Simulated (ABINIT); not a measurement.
**CrB2: single point with LDA+U**

Crystal: CrB2.

```
Cr B
1.0
     2.97000    0.00000    0.00000
    -1.48500    2.57210    0.00000
     0.00000    0.00000    3.07000
Cr B
1 2
Direct
  0.00000 0.00000 0.00000
  0.66667 0.33333 0.50000
  0.33333 0.66667 0.50000
```

```yaml
Program: ABINIT 10.8.3 (patched build)
Task: single point
Functional: LDA
Potentials_or_basis: JTH PAW PBE v2.0
Cutoff: 626 eV
k_mesh: 10 × 10 × 9
Occupations: fermi-dirac, width 0.05 eV
Spin: collinear spin, ferromagnetic start
Starting_moments: "[3.0, 0.0, 0.0] μB"
Hubbard_terms: Cr d U = 2 eV
Double_counting_usepawu: 1
Fine-grid_cutoff: 1224.51 eV
```

```yaml
Pressure: -7.6 GPa
Band_gap_on_the_k_mesh: none (metal or under the smearing width)
Net_moment: 1.98 μB per cell
Site_moments: Cr +2.00; B -0.05 μB
```

Stress tensor (GPa, compression positive):
```
 -6.23   0.00   0.00
  0.00  -6.23   0.00
  0.00   0.00 -10.37
```

Levels at points of the mesh, in eV from the Fermi level:
Spin up:
```tsv
k point	band 9	band 10	band 11	band 12	band 13	band 14
(0.00, 0.00, 0.00)	-2.47	-0.44	-0.44	2.09	2.09	5.53
(0.50, 0.00, 0.00)	-3.74	-0.80	-0.33	0.03	3.68	5.83
```
Spin down:
| k point | band 7 | band 8 | band 9 | band 10 | band 11 | band 12 |
| --- | --- | --- | --- | --- | --- | --- |
| (0.00, 0.00, 0.00) | -2.83 | -2.43 | -1.74 | 1.49 | 1.49 | 3.65 |
| (0.50, 0.00, 0.00) | -3.75 | -3.04 | -2.03 | 1.05 | 2.41 | 3.01 |

Eigenvalues of the final occupation matrices:
| site | spin | trace | eigenvalues |
| --- | --- | --- | --- |
| atom 1 | 1 | 2.90 | 0.40 0.40 0.63 0.63 0.84 |
| atom 1 | 2 | 0.90 | 0.14 0.18 0.18 0.20 0.20 |

Run time: 91 s on 1 thread of Arm Neoverse V1, on a shared host, peak memory 0.12 GiB.

Caveat: the PAW data sets were made with another functional, which shifts forces and pressure a little; a cell with one magnetic atom can't hold antiferromagnetic order, which such compounds often take; the U is typed as a test and isn't derived for this compound; the atomic spheres overlap. The state reached can hang on the start; a lower one may exist.
